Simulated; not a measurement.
**Mn3InC (Pm-3m): magnetic orders compared**

An exercise on one series of results from a longer session: the logs are not shown, and one member is left open.

Program: an electronic-structure code. Level of theory: DFT r²SCAN, scalar-relativistic, plane waves, PAW. These are calculated values, not measurements.

**The starting structure**

The structure is cubic, space group Pm-3m (No. 221). Conventional cell: a = 4.073 Å, b = 4.073 Å, c = 4.073 Å, α = 90.00°, β = 90.00°, γ = 90.00°. Mn (site symmetry 4/mmm) is surrounded by 2 C at 2.04 Å. In (site symmetry m-3m) has 12 Mn at 2.88 Å as nearest neighbours. C (site symmetry m-3m) has 6 Mn at 2.04 Å as nearest neighbours.

Coordinates:

```xyz
5
Lattice="4.0730 0.0000 0.0000 0.0000 4.0730 0.0000 0.0000 0.0000 4.0730" Properties=species:S:1:pos:R:3 pbc="T T T"
Mn    2.0365    0.0000    0.0000
Mn    0.0000    0.0000    2.0365
Mn    0.0000    2.0365    0.0000
In    2.0365    2.0365    2.0365
C     0.0000    0.0000    0.0000
```

This cell comes from an earlier session at r²SCAN: 13.514 Å³/atom at 0.00 GPa, on a 10×10×10 mesh.

Set-up of the first run:

input.yaml

```yaml
crystal:
  lattice:
    - [4.073002731, 0.0, 0.0]
    - [0.0, 4.073002731, 0.0]
    - [0.0, 0.0, 4.073002731]
  atoms:
    - { symbol: Mn, position: [0.5, 0.0, 0.0], spin: 3.5 }
    - { symbol: Mn, position: [0.0, 0.0, 0.5], spin: 3.5 }
    - { symbol: Mn, position: [0.0, 0.5, 0.0], spin: -3.5 }
    - { symbol: In, position: [0.5, 0.5, 0.5] }
    - { symbol: C, position: [0.0, 0.0, 0.0] }
basis:
  ecutwfc: 500
  ecutrho_ratio: 4
kpoints:
  mp_grid: { grid: [10, 10, 10] }
hamiltonian:
  xc: r2scan
scf:
  occupations: { method: gaussian, width: 0.05 }
  lower_state_search: "off"
output:
  forces: true
  stress: true
  eigenvalues: true
  populations: true
magnetization:
  spin_polarized: true
```

Started as:

```console
$ dft run input.yaml --threads 2 --pin off --max-ram 5120MiB --backend cpu --events-out ev --progress --plain --runs-dir out
```

Among the steps run: Ferrimagnetic, in the cell as typed; Ferromagnetic, larger cell; Antiferromagnetic, propagation vector (1/2, 1/2, 1/2); No spin polarisation.

One table of the session follows, with a row left open; its other results are not shown here.

It belongs to the step «The orders side by side». 

| order | above the lowest (meV/atom) | largest moment (μB) | pressure (GPa) |
| --- | --- | --- | --- |
| ferromagnetic | 0.0 | 3.09 | 0.0 |
| ferrimagnetic, in the cell as typed | ? | ? | ? |
| antiferromagnetic, propagation vector (1/2, 1/2, 1/2) | 21.9 | 3.10 | 3.5 |
| no spin polarisation | 740.4 | 0.00 | -27.8 |

Q: Estimate the row for ferrimagnetic, in the cell as typed from the others.

**Answer.** above the lowest (meV/atom): 34.9; largest moment (μB): 3.15; pressure (GPa): 3.2. In the column «above the lowest (meV/atom)» it lies between antiferromagnetic, propagation vector (1/2, 1/2, 1/2) (21.9) and no spin polarisation (740.4).

The first row is the run of the earlier session that started with parallel moments (-3515.2101 eV/atom).

Caveats from the session: Only these orders were tried, at zero temperature; the one found in experiment may not be among them. Warnings in the runs' records: stability check not made.

Run times: 5 of the runs behind this (r2SCAN single point; inputs of 5 to 10 atoms) took 14 s to 3.3 min of wall time each (median 85 s), on 2 threads of Intel Xeon Platinum 8259CL (Skylake/Cascade Lake). The hosts were shared with other jobs. The program was a development build.
